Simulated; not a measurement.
## Si: In on a Si site

These are results of an electronic-structure code, DFT r2SCAN, scalar-relativistic, plane waves, PAW, not measurements. Settings: 500 eV cutoff, 2×2×2 k-mesh, shifted by half a step, Gaussian smearing of 0.01 eV, collinear spin in charge 0 alone.

Host crystal, relaxed:

```yaml
crystal:
  lattice:
    - [0.00000, 2.72185, 2.72185]
    - [2.72185, 0.00000, 2.72185]
    - [2.72185, 2.72185, 0.00000]
  atoms:
    - { symbol: Si, position: [0.75000, 0.75000, 0.75000] }
    - { symbol: Si, position: [0.50000, 0.50000, 0.50000] }
```

Supercell of 32 atoms, rows in host cell vectors: 1 -3 1; 1 1 -3; 1 1 1. Atoms relax at the host's cell from a start displaced at random by 0.06 Å near the defect, so other minima may exist. The cell is small, so energies carry finite-size errors of tenths of an eV. The host's Kohn–Sham gap is 0.77 eV. Atoms are taken from and returned to the elements' standard states. Charged cells are corrected for image charges with the computed static dielectric tensor (mean 11.7) and aligned with the host's potential at far atoms (alignment terms reach 0.32 eV; the program doubts the alignment in some charges, where it is up to 0.32 eV). No band-filling term is added, and the Fermi level counts from the host's valence band top.

With moments and this functional the run may sit in a state above the lowest one. Starting moments were lost in some runs.

Defect: In on a Si site set at (0.750, 0.750, 0.750) of the host cell. Before relaxation its nearest neighbours are 4 Si at 2.36 Å.

```json
{"charge": "0", "E_f at the valence band top (eV)": "1.74", "over the neutral state (eV)": "0.00", "moment (μB)": "0.00", "largest move (Å)": "0.18", "atoms near the site": "2 Si at 2.53 Å, 2 Si at 2.54 Å"}
{"charge": "-1", "E_f at the valence band top (eV)": "1.63", "over the neutral state (eV)": "-0.10", "moment (μB)": "0.00", "largest move (Å)": "0.15", "atoms near the site": "4 Si at 2.51 Å"}
```

Among the charges computed the stable one is -1 at the valence band top and stays so across the gap. In charge 0 the extra carrier would gain by moving to a band edge of the host, so it isn't bound in the gap. In charge 0 the cell has partly filled bands: a level of the defect may be part filled, the carrier may sit in the host's bands, or levels may cross between the k points, so transitions that involve it are doubtful. Without the alignment that the program doubts, the level (0/-1) would lie at 0.21 eV, inside the gap, so these runs don't decide whether the defect changes charge there.

Cost: 3 runs of about 57 core-minutes in all, on AMD EPYC (Zen 3) (shared hosts).